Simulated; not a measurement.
AlH3 with an Al vacancy: gradients before and after relaxing the atoms

Start: a supercell of AlH3 (space group R-3c) built from an entry of the Crystallography Open Database (COD), with all atoms left at the host's positions.

```
Al H
1.0
    -4.43090   -2.55818    3.92480
     4.43090   -2.55818    3.92480
     0.00000    5.11636    3.92480
Al H
7 24
Direct
  0.50000 0.50000 0.00000
  0.50000 0.00000 0.50000
  0.00000 0.50000 0.50000
  0.50000 0.50000 0.50000
  0.00000 0.00000 0.50000
  0.00000 0.50000 0.00000
  0.50000 0.00000 0.00000
  0.43600 0.56400 0.75000
  0.93600 0.06400 0.75000
  0.93600 0.56400 0.25000
  0.43600 0.06400 0.25000
  0.75000 0.43600 0.56400
  0.25000 0.93600 0.56400
  0.25000 0.43600 0.06400
  0.75000 0.93600 0.06400
  0.56400 0.75000 0.43600
  0.06400 0.25000 0.43600
  0.06400 0.75000 0.93600
  0.56400 0.25000 0.93600
  0.56400 0.43600 0.25000
  0.06400 0.93600 0.25000
  0.06400 0.43600 0.75000
  0.56400 0.93600 0.75000
  0.25000 0.56400 0.43600
  0.75000 0.06400 0.43600
  0.75000 0.56400 0.93600
  0.25000 0.06400 0.93600
  0.43600 0.25000 0.56400
  0.93600 0.75000 0.56400
  0.93600 0.25000 0.06400
  0.43600 0.75000 0.06400
```

Atoms are numbered from 1 in the order listed; like atoms form one site, named after its first atom.

Level of theory: DFT, PBE, plane waves and PAW, scalar-relativistic, collinear spin, 420 eV cutoff, Γ-centred 3×3×3 k-points, Fermi–Dirac smearing 0.01 eV, cell charge -2. Start moments as typed (μB): 0 0 0 0 0 0 0 0 0.5 0 0 0 0 0 0.5 0 0 0.5 0 0 0.5 0 0 0 0 0 0.5 0 0 0.5 0 by atom.

The largest force at the start is 0.65 eV/Å. Relaxing the ions at fixed cell moves them by 0.100 Å at most (atom 27, H) and 0.065 Å rms.

```csv
site,atom,moved (Å),first shell before,first shell after,V_zz before (10²¹ V/m²),η before
Al1,1,0.000,6 H at 1.71 Å,6 H at 1.68–1.74 Å,1.12,0.19
Al4,4,0.000,6 H at 1.71 Å,6 H at 1.71 Å,-0.087,0.00
Al5,5,0.000,6 H at 1.71 Å,6 H at 1.62–1.77 Å,-5.05,0.01
H8,8,0.049,"2 Al at 1.71 Å, angle 141°","2 Al at 1.71–1.74 Å, angle 138°",1.30,0.15
H9,9,0.100,1 Al at 1.71 Å,1 Al at 1.62 Å,0.61,0.01
H10,10,0.067,"2 Al at 1.71 Å, angle 141°","2 Al at 1.68–1.77 Å, angle 138°",1.29,0.19
H11,11,0.071,"2 Al at 1.71 Å, angle 141°","2 Al at 1.69–1.77 Å, angle 138°",1.28,0.17
```

Problem. What are V_zz and η after the relaxation?

Solution. 

```
site  atom  V_zz after  η after  change of V_zz
 Al1     1        2.03     0.24           +0.91
 Al4     4      -0.010     0.00           +0.08
 Al5     5       -7.33     0.02           -2.28
  H8     8        1.20     0.17           -0.10
  H9     9        0.86     0.01           +0.25
 H10    10        1.21     0.21           -0.08
 H11    11        1.17     0.19           -0.11
```

The largest change of V_zz is on Al5, from -5.05 to -7.33. In per cent, |V_zz| changes by +45 on Al (all sites that start above 2). The bond to hydrogen gets shorter (H–Al from 1.71 to 1.62 Å), and the gradient at hydrogen rises steeply with it.

The defect repeats with the cell of 31 atoms, so it feels its images: sites between two images don't show the values beside a lone defect, and zeros or small values of η there can come from the images' arrangement. Al and H carry a gradient in the pure host already, so the values there aren't the defect's effect alone. A uniform background compensates the cell's charge. The defect cell has no gap above 0.1 eV on its mesh, so the values can hang on the smearing and the k-mesh.
Before: The neighbours have not yet relaxed around the defect (largest force 0.65 eV/Å), so a real crystal will differ.
After: The relaxation keeps the symmetry of the vacancy's site, so distortions that break it, Jahn–Teller ones too, aren't explored.

Time and hardware: of two timed runs behind this (inputs of 31 atoms), the shorter took 26 s of wall time and the longer 1.7 min, on one thread of Intel Xeon Platinum 8488C (Sapphire Rapids). Launch command: `dft run input.yaml --threads 1 --pin off --max-ram 2560MiB --backend cpu --events-out ev --progress --plain --runs-dir out`. The machines were shared with other jobs. The program was a development build.
